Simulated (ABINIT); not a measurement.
# HfSeS (P3m1) in ABINIT: notebook

Aim: see how the results for HfSeS move with the level of theory and the settings. Levels: LDA, PBEsol, r2SCAN. Tasks: band structure.

Everything below comes from runs of ABINIT 10.8.3 (patched build). Logs are shortened: lines on timing, memory, paths and dates and some standing lists are left out, and cuts for length are marked. The log counts tension as positive stress, the text compression.

## (1) The crystal as given

It takes space group P3m1 (No. 156, trigonal). The conventional cell has a = 3.702 Å, b = 3.702 Å, c = 6.283 Å, α = 90.00°, β = 90.00°, γ = 120.00°. Hf (site symmetry 3m) has 3 S at 2.54 Å and 3 Se at 2.67 Å as nearest neighbours. Se (site symmetry 3m) has 3 Hf at 2.67 Å as nearest neighbours. S (site symmetry 3m) is surrounded by 3 Hf at 2.54 Å.

The cell comes from a database or a generator and needn't be the stable form of this composition.

## (2) Band structure, LDA

Contents of run.abi:

```
ndtset 2

pp_dirpath "./"
pseudos "Hf.LDA_PW-JTH.xml, Se.LDA_PW-JTH.xml, S.LDA_PW-JTH.xml"

acell 3.7020407655 3.7020407656 6.2831612907 Angstrom
rprim
     1.0000000000     0.0000000000     0.0000000000
    -0.5000000000     0.8660254038     0.0000000000
     0.0000000000     0.0000000000     1.0000000000
ntypat 3
znucl 72 34 16
natom 3
typat 1 2 3
xred
     0.0000000000     0.0000000000     0.9881210900
     0.3333333333     0.6666666667     0.2424842600
     0.6666666667     0.3333333333     0.7693946500

ecut 20.0
pawecutdg 40.0

ixc 7

occopt 3
tsmear 0.00183747

nstep 100

iomode 3
prtwf 0
prteig 0
prtebands 0
enunit 1
prtden1 1
prtvha1 1
prtvclmb1 1
prtpot1 1

kptopt1 1
ngkpt1 8 8 5
nshiftk1 1
shiftk1 0.0 0.0 0.0
nband1 16
tolvrs1 1.0e-9

iscf2 -2
getden2 1
nband2 22
nbdbuf2 4
tolwfr2 1.0e-11
kptopt2 -7
ndivsm2 8
prteig2 1
prtvol2 -3
kptbounds2
     0.0000000000     0.0000000000     0.0000000000
     0.5000000000     0.0000000000     0.0000000000
     0.3333333333     0.3333333333     0.0000000000
     0.0000000000     0.0000000000     0.0000000000
     0.0000000000     0.0000000000     0.5000000000
     0.5000000000     0.0000000000     0.5000000000
     0.3333333333     0.3333333333     0.5000000000
     0.0000000000     0.0000000000     0.5000000000
```

Potentials or basis: JTH PAW LDA v2.0.

Launch:

```console
$ abinit run.abi > log 2>&1
```

run.abo:

```text
.Version 10.8.3 of ABINIT
 DATASET    1 : space group P3 m 1 (#156); Bravais hP (primitive hexag.)
================================================================================
 Values of the parameters that define the memory need for DATASET  1.
     intxc =       0    ionmov =       0      iscf =      17    lmnmax =      18
     lnmax =       6     mgfft =      48  mpssoang =       3    mqgrid =    3381
     natom =       3  nloc_mem =       2    nspden =       1   nspinor =       1
    nsppol =       1      nsym =       6    n1xccc =       1    ntypat =       3
    occopt =       3   xclevel =       1
       mpw =        2165          nfft =       43200          nkpt =          40
 PAW method is used; the additional fine FFT grid is defined by:
   mgfftf=        72    nfftf =    115200
================================================================================
================================================================================

 DATASET    2 : space group P3 m 1 (#156); Bravais hP (primitive hexag.)
================================================================================
 Values of the parameters that define the memory need for DATASET  2.
     intxc =       0    ionmov =       0      iscf =      -2    lmnmax =      18
     lnmax =       6     mgfft =      48  mpssoang =       3    mqgrid =    3381
     natom =       3  nloc_mem =       2    nspden =       1   nspinor =       1
    nsppol =       1      nsym =       6    n1xccc =       1    ntypat =       3
    occopt =       3   xclevel =       1
       mpw =        2176          nfft =       43200          nkpt =          95
 PAW method is used; the additional fine FFT grid is defined by:
   mgfftf=        72    nfftf =    115200
================================================================================
================================================================================

--------------------------------------------------------------------------------
------------- Echo of variables that govern the present computation ------------
--------------------------------------------------------------------------------
 -outvars: echo values of preprocessed input variables --------
            acell      6.9958431537E+00  6.9958431539E+00  1.1873454044E+01 Bohr
              amu      1.78490000E+02  7.89600000E+01  3.20660000E+01
             ecut      2.00000000E+01 Hartree
           enunit           1
           getden1          0
           getden2          1
             iscf1         17
             iscf2         -2
              ixc           7
           jdtset        1    2
           kptopt1          1
           kptopt2         -7
         kptrlatt        8    0    0      0    8    0      0    0    5
          kptrlen1     5.59667452E+01
          kptrlen2     3.00000000E+01
            natom           3
            nband1         16
            nband2         22
           nbdbuf1          0
           nbdbuf2          4
           ndtset           2
           ndivsm1          0
           ndivsm2          8
            ngfft          30      30      48
          ngfftdg          40      40      72
             nkpt1         40
             nkpt2         95
            nstep         100
             nsym           6
           ntypat           3
           occopt           3
        pawecutdg      4.00000000E+01 Hartree
        prtebands           0
           prteig1          0
           prteig2          1
           prtpot1          1
           prtpot2          0
         prtvclmb1          1
         prtvclmb2          0
           prtvha1          1
           prtvha2          0
           prtvol1          0
           prtvol2         -3
            prtwf           0
            rprim      1.0000000000E+00  0.0000000000E+00  0.0000000000E+00
                      -5.0000000000E-01  8.6602540380E-01  0.0000000000E+00
                       0.0000000000E+00  0.0000000000E+00  1.0000000000E+00
           shiftk1     0.00000000E+00  0.00000000E+00  0.00000000E+00
           shiftk2     5.00000000E-01  5.00000000E-01  5.00000000E-01
          spgroup         156
           tolvrs1     1.00000000E-09
           tolvrs2     0.00000000E+00
           tolwfr1     0.00000000E+00
           tolwfr2     1.00000000E-11
           tsmear      1.83747000E-03 Hartree
            typat      1  2  3
           useylm           1
           xangst      0.0000000000E+00  0.0000000000E+00  6.2085241832E+00
                      -3.3333284818E-11  2.1373742326E+00  1.5235677160E+00
                       1.8510203827E+00  1.0686871163E+00  4.8342306822E+00
            xcart      0.0000000000E+00  0.0000000000E+00  1.1732410352E+01
[... 250 lines left out ...]
 Angles (23,13,12)=  9.00000000E+01  9.00000000E+01  1.20000000E+02 degrees

 Coarse grid specifications (used for wave-functions):

 getcut: wavevector=  0.0000  0.0000  0.0000  ngfft=  30  30  48
         ecut(hartree)=     20.000   => boxcut(ratio)=   2.00809

 Fine grid specifications (used for densities):

 getcut: wavevector=  0.0000  0.0000  0.0000  ngfft=  40  40  72
         ecut(hartree)=     40.000   => boxcut(ratio)=   2.00828
--------------------------------------------------------------------------------

================================================================================
 Non-SCF case, kpt    1 (  0.00000  0.00000  0.00000), residuals and eigenvalues=
  9.75E-12  4.46E-12  2.54E-12  4.73E-12  8.02E-12  3.78E-12  5.50E-12  6.07E-12
  6.45E-12  4.51E-12  4.55E-12  5.44E-12  8.23E-12  8.09E-12  4.18E-12  4.18E-12
  8.79E-12  6.61E-12  5.13E-12  5.76E-10  1.56E-07  6.98E-05
 -2.2927E+00 -1.1401E+00 -1.1370E+00 -1.1370E+00 -4.8968E-01 -4.3577E-01
 -1.7810E-01 -1.0741E-01 -1.0741E-01 -1.1624E-02  6.1606E-04  6.1606E-04
  5.5870E-02  5.5870E-02  7.5974E-02  1.6161E-01  1.8794E-01  1.8794E-01
  1.9724E-01  3.3706E-01  3.3706E-01  3.9627E-01
 Non-SCF case, kpt    2 (  0.03125  0.00000  0.00000), residuals and eigenvalues=
  5.79E-12  7.50E-12  4.01E-12  4.76E-12  2.35E-12  7.39E-12  4.12E-12  2.47E-12
  3.09E-12  3.34E-12  2.67E-12  9.45E-12  4.22E-12  6.29E-12  3.04E-12  6.53E-12
[... 735 lines left out ...]
  6.21E-12  2.72E-12  3.00E-12  6.41E-12  3.60E-12  7.88E-12  5.31E-12  9.79E-12
  3.78E-12  7.19E-12  4.89E-12  5.03E-11  2.94E-09  3.37E-10
 -2.2927E+00 -1.1401E+00 -1.1370E+00 -1.1370E+00 -4.8381E-01 -4.4475E-01
 -1.4641E-01 -1.0871E-01 -1.0643E-01 -6.8494E-02 -6.3532E-03 -4.0642E-03
  5.5887E-02  5.6613E-02  8.6503E-02  1.9145E-01  1.9826E-01  2.0931E-01
  2.4370E-01  3.0293E-01  3.3787E-01  3.4177E-01
 Non-SCF case, kpt   95 (  0.00000  0.00000  0.50000), residuals and eigenvalues=
  7.88E-12  3.49E-12  4.64E-12  3.65E-12  8.44E-12  2.39E-12  4.37E-12  2.31E-12
  5.51E-12  3.32E-12  8.64E-12  6.41E-12  5.50E-12  4.39E-12  8.89E-12  6.58E-12
  9.34E-12  8.21E-12  4.23E-11  1.37E-08  6.92E-10  1.37E-06
 -2.2927E+00 -1.1401E+00 -1.1370E+00 -1.1370E+00 -4.8422E-01 -4.4478E-01
 -1.4681E-01 -1.0663E-01 -1.0663E-01 -7.0680E-02 -2.5576E-03 -2.5576E-03
  5.4994E-02  5.4994E-02  8.4794E-02  1.9877E-01  1.9877E-01  2.0245E-01
  2.4209E-01  3.0150E-01  3.4012E-01  3.4013E-01

--- !ResultsGS
iteration_state: {dtset: 2, }
comment   : Summary of ground state results
lattice_vectors:
- [  6.9958432,   0.0000000,   0.0000000, ]
- [ -3.4979216,   6.0585779,   0.0000000, ]
- [  0.0000000,   0.0000000,  11.8734540, ]
lattice_lengths: [   6.99584,    6.99584,   11.87345, ]
lattice_angles: [ 90.000,  90.000, 120.000, ] # degrees, (23, 13, 12)
lattice_volume:   5.0325470E+02
convergence: {deltae:  0.000E+00, res2:  0.000E+00, residm:  1.000E-11, diffor:  0.000E+00, }
etotal    :  -7.04804787E+01
entropy   :   0.00000000E+00
fermie    :   1.25696580E-02
cartesian_stress_tensor: null
pressure_GPa: null
xred      :
- [  0.0000E+00,   0.0000E+00,   9.8812E-01, Hf]
- [  3.3333E-01,   6.6667E-01,   2.4248E-01, Se]
- [  6.6667E-01,   3.3333E-01,   7.6939E-01,  S]
cartesian_forces: null
force_length_stats: {min: null, max: null, mean: null, }
...

 Integrated electronic density in atomic spheres:
 ------------------------------------------------
 Atom  Sphere_radius  Integrated_density
    1        2.41119          9.42020641
    2        2.21132          4.00192723
    3        1.90380          3.59189355

================================================================================

 ----iterations are completed or convergence reached----

 Mean square residual over all n,k,spin=   58.399E-13; max=  99.997E-13
 reduced coordinates (array xred) for    3 atoms
       0.000000000000      0.000000000000      0.988121090000
       0.333333333333      0.666666666667      0.242484260000
       0.666666666667      0.333333333333      0.769394650000

 cartesian coordinates (angstrom) at end:
    1      0.00000000000000     0.00000000000000     6.20852418321229
    2     -0.00000000003333     2.13737423260853     1.52356771603603
    3      1.85102038273333     1.06868711630427     4.83423068215167
 length scales=  6.995843153741  6.995843153930 11.873454044328 bohr
              =  3.702040765500  3.702040765600  6.283161290700 angstroms
 Eigenvalues (   eV  ) for nkpt=  95  k points:
 kpt#   1, nband= 22, wtk=  1.00000, kpt=  0.0000  0.0000  0.0000 (reduced coord)
 -62.38740  -31.02262  -30.93836  -30.93836  -13.32498  -11.85791   -4.84637   -2.92283
  -2.92283   -0.31631    0.01676    0.01676    1.52030    1.52030    2.06735    4.39750
   5.11417    5.11417    5.36720    9.17179    9.17179   10.78300
 kpt#   2, nband= 22, wtk=  1.00000, kpt=  0.0313  0.0000  0.0000 (reduced coord)
 -62.38735  -31.02231  -30.93993  -30.93870  -13.31422  -11.85859   -4.83290   -2.94208
  -2.91738   -0.30851   -0.08630   -0.02373    1.54097    1.56580    2.09107    4.44893
   4.96996    5.10809    5.56071    9.14214    9.21280   10.75600
 kpt#   3, nband= 22, wtk=  1.00000, kpt=  0.0625  0.0000  0.0000 (reduced coord)
 -62.38722  -31.02143  -30.94454  -30.93974  -13.28219  -11.86060   -4.79276   -2.99636
  -2.90141   -0.38415   -0.25799   -0.13086    1.56572    1.68719    2.16257    4.56214
   4.83656    5.09265    5.87731    9.06350    9.33334   10.65129
 kpt#   4, nband= 22, wtk=  1.00000, kpt=  0.0938  0.0000  0.0000 (reduced coord)
 -62.38699  -31.01998  -30.95201  -30.94145  -13.22965  -11.86387   -4.72683   -3.07687
  -2.87616   -0.73963   -0.27639   -0.24326    1.55449    1.85475    2.26911    4.54721
   4.97188    5.07490    6.23024    8.96019    9.52536   10.42488
 kpt#   5, nband= 22, wtk=  1.00000, kpt=  0.1250  0.0000  0.0000 (reduced coord)
[... 349 lines left out ...]
  -2.85731   -1.55111   -0.76110   -0.39350    1.67074    1.70719    2.68537    4.70832
   5.27400    6.19859    6.93247    8.43869    8.83965    9.69333
 kpt#  93, nband= 22, wtk=  1.00000, kpt=  0.0370  0.0370  0.5000 (reduced coord)
 -62.38721  -31.02151  -30.94485  -30.93986  -13.13176  -12.10026   -3.95171   -3.09488
  -2.88037   -1.72083   -0.43163   -0.22503    1.58585    1.62713    2.48848    4.95548
   5.35075    5.93228    6.75269    8.33661    9.03630    9.44195
 kpt#  94, nband= 22, wtk=  1.00000, kpt=  0.0185  0.0185  0.5000 (reduced coord)
 -62.38735  -31.02245  -30.94001  -30.93874  -13.16509  -12.10239   -3.98393   -2.95825
  -2.89597   -1.86383   -0.17288   -0.11059    1.52077    1.54053    2.35387    5.20954
   5.39484    5.69563    6.63130    8.24307    9.19382    9.30009
 kpt#  95, nband= 22, wtk=  1.00000, kpt=  0.0000  0.0000  0.5000 (reduced coord)
 -62.38740  -31.02277  -30.93839  -30.93839  -13.17630  -12.10310   -3.99493   -2.90148
  -2.90148   -1.92331   -0.06960   -0.06960    1.49646    1.49646    2.30735    5.40886
   5.40886    5.50888    6.58750    8.20434    9.25526    9.25528

== END DATASET(S) ==============================================================
================================================================================

 -outvars: echo values of variables after computation  --------
            acell      6.9958431537E+00  6.9958431539E+00  1.1873454044E+01 Bohr
           etotal1    -7.0480478718E+01
            fcart1    -0.0000000000E+00 -0.0000000000E+00 -1.3792070228E-03
                      -0.0000000000E+00 -0.0000000000E+00 -3.9231939752E-03
                      -0.0000000000E+00 -0.0000000000E+00  5.3024009980E-03
            rprim      1.0000000000E+00  0.0000000000E+00  0.0000000000E+00
                      -5.0000000000E-01  8.6602540380E-01  0.0000000000E+00
                       0.0000000000E+00  0.0000000000E+00  1.0000000000E+00
           strten1     1.5591162718E-04  1.5591162610E-04  1.0160298498E-04
                       0.0000000000E+00  0.0000000000E+00  1.8714280540E-13
           xangst      0.0000000000E+00  0.0000000000E+00  6.2085241832E+00
                      -3.3333284818E-11  2.1373742326E+00  1.5235677160E+00
                       1.8510203827E+00  1.0686871163E+00  4.8342306822E+00
             xred      0.0000000000E+00  0.0000000000E+00  9.8812109000E-01
                       3.3333333333E-01  6.6666666667E-01  2.4248426000E-01
                       6.6666666667E-01  3.3333333333E-01  7.6939465000E-01
 Calculation completed.
```

Wall time 2 min (1 thread of Arm Neoverse V2, shared host); peak memory 0.16 GiB.

What came out:

* Free energy: -1917.8715 eV
* Pressure: -4.1 GPa
* Largest force: 0.273 eV/Å
* Band gap on the k mesh: 0.68 eV, indirect (least direct gap 1.50 eV)
* Band gap along the path: 0.66 eV, indirect (least direct gap 1.50 eV)
* Valence electrons inside the program's atomic spheres: Hf 9.42; Se 4.00; S 3.59

Forces on the atoms (eV/Å):
```
Hf   0.000  0.000 -0.071
Se   0.000  0.000 -0.202
S    0.000  0.000  0.273
```

Stress tensor (GPa, compression positive):
```
-4.59  0.00  0.00
 0.00 -4.59  0.00
 0.00  0.00 -2.99
```

Levels at the corners of the path, in eV from the valence-band top:
| point | band 9 | band 10 | band 11 | band 12 | band 13 | band 14 | band 15 | band 16 |
| --- | --- | --- | --- | --- | --- | --- | --- | --- |
| Γ | -2.94 | -0.33 | 0.00 | 0.00 | 1.50 | 1.50 | 2.05 | 4.38 |
| M | -2.71 | -2.71 | -1.99 | -1.26 | 0.81 | 3.37 | 3.39 | 5.38 |
| K | -3.51 | -2.43 | -2.14 | -1.95 | 2.10 | 2.94 | 3.34 | 4.93 |
| Γ | -2.94 | -0.33 | 0.00 | 0.00 | 1.50 | 1.50 | 2.05 | 4.38 |
| A | -2.92 | -1.94 | -0.09 | -0.09 | 1.48 | 1.48 | 2.29 | 5.39 |
| L | -2.79 | -2.56 | -1.19 | -1.11 | 0.66 | 3.37 | 3.40 | 5.10 |
| H | -3.73 | -2.34 | -2.04 | -1.97 | 2.21 | 2.72 | 2.90 | 5.44 |
| A | -2.92 | -1.94 | -0.09 | -0.09 | 1.48 | 1.48 | 2.29 | 5.39 |

Caveat: spin-orbit coupling is left out, which moves the levels of the heavy elements. As with any semilocal functional, this LDA gap is likely too small.

(Continued in part 2 of 2.)
